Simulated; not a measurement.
## SCF settings study, V₂O₅

The cell (14 atoms) is V₂O₅ as a measured crystal structure (space group Pmmn). Source: COD entry 9012221; the sample's temperature and pressure aren't taken into account, and it need not be the stable phase.

```yaml
crystal:
  lattice:
    - [3.57100, 0.00000, 0.00000]
    - [0.00000, 11.54400, 0.00000]
    - [0.00000, 0.00000, 4.38300]
  atoms:
    - { symbol: V, position: [0.00000, 0.35123, 0.89140] }
    - { symbol: V, position: [0.00000, 0.64877, 0.89140] }
    - { symbol: V, position: [0.50000, 0.85123, 0.10860] }
    - { symbol: V, position: [0.50000, 0.14877, 0.10860] }
    - { symbol: O, position: [0.00000, 0.18090, 0.00280] }
    - { symbol: O, position: [0.00000, 0.81910, 0.00280] }
    - { symbol: O, position: [0.50000, 0.68090, 0.99720] }
    - { symbol: O, position: [0.50000, 0.31910, 0.99720] }
    - { symbol: O, position: [0.00000, 0.35450, 0.53030] }
    - { symbol: O, position: [0.00000, 0.64550, 0.53030] }
    - { symbol: O, position: [0.50000, 0.85450, 0.46970] }
    - { symbol: O, position: [0.50000, 0.14550, 0.46970] }
    - { symbol: O, position: [0.00000, 0.50000, 0.99920] }
    - { symbol: O, position: [0.50000, 0.00000, 0.00080] }
```

Site labels below count the atoms in this order, from 1.

Level of theory: development build ahead of 0.2.0, DFT, PBE+U, PAW, plane waves, scalar-relativistic.

```json
{"Hubbard term (Dudarev form)": "U − J = 6.1 eV on V d, on Löwdin-orthonormalised all-electron atomic orbitals", "Plane-wave cutoff": "420 eV", "k-point mesh": "6×2×5 (Γ-centred)", "Occupations": "Fermi–Dirac smearing, 0.05 eV", "Spin": "collinear, starting moments V1 2.00, V2 2.00, V3 2.00, V4 2.00 μB"}
```

The starting density is a sum of atomic densities. β is the mixing step of the charge; the magnetisation has a step of its own, which the program sets unless it is named.

Only one magnetic start was run, with no search, so the state need not be the lowest.

Command:
```sh
dft run input.yaml --threads 2 --pin off --max-ram 5120MiB --backend cpu --events-out ev --progress --plain --runs-dir out
```

Machine: 2 threads of Intel(R) Xeon(R) 6975P-C (Granite Rapids), on a shared host.

One run per row. The search for lower states is off throughout, and rows that name a mixer don't switch to direct minimisation unless they say so. “A, then B” is a new run with the settings A changed by B. Counts include iterations that the program adds to test a close or to solve more bands, and some failed runs stop two short of their limit.

| settings | iteration limit | outcome | wall time (s) | result against the default run |
| --- | --- | --- | --- | --- |
| default SCF settings | default | converged in 23 iterations | 29 | reference |
| iteration limit 12 | 12 | not converged after 12 iterations | 12 | cut off early |
| iteration limit 12, then iteration limit raised to 200 | 200 | converged in 23 iterations | 23 | the same free energy |
| Fermi–Dirac width 0.003 eV, no switch to direct minimisation | 100 | converged in 23 iterations | 24 | free energy unchanged, zero-width estimate unchanged |
| density-residual threshold 1e-2 eV | default | converged in 23 iterations | 28 | the same free energy, the program's other tests kept it going past the loose threshold |
| linear mixing, β 0.2, Kerker | 100 | not converged after 100 iterations | 60 | slow |
| linear mixing, β 0.2, Kerker, then β lowered to 0.05 | 100 | not converged after 100 iterations | 53 | slow |
| linear mixing, β 0.2, Kerker, then iteration limit raised to 200 | 200 | converged in 174 iterations | 120 | the same free energy |
| linear mixing, β 0.2, Kerker, then mixing history raised to 8 | 100 | converged in 35 iterations | 34 | the same free energy |
| linear mixing, β 0.2, Kerker, then β raised to 0.5 | 100 | converged in 90 iterations | 80 | the same free energy |
| Anderson, β 0.2, history 8, no preconditioner | 100 | converged in 34 iterations | 34 | the same free energy |
| cold smearing, width 0.3 eV | 100 | converged in 23 iterations | 23 | free energy unchanged, zero-width estimate unchanged |
| linear mixing, β 0.9, no preconditioner | 100 | cut off at the time limit after 91 iterations | 700 | cycles |
| Fermi–Dirac width 0.001 eV, no switch to direct minimisation | 100 | converged in 23 iterations | 24 | free energy unchanged, zero-width estimate unchanged |
| iteration limit 5 | 5 | not converged after 5 iterations | 6.7 | cut off early |
| fixed occupations | 100 | input refused | 0.06 | inconsistent input (scf.occupations.method, magnetization): a σ = 0 step fill (method: fixed, or a smearing width below the step floor) with no hard lock on the total moment puts the same N_el/2 bands in each spin channel, [...] |

With the default settings (MSR1 mixing, preconditioner Resta) the run converges, non-magnetic, a gap of 2.70 eV on the k-mesh. At the default threshold and band count the same state takes 23 iterations at best (“default SCF settings”) and 174 at worst (“linear mixing, β 0.2, Kerker, then iteration limit raised to 200”). 6 of 16 runs gave no result.
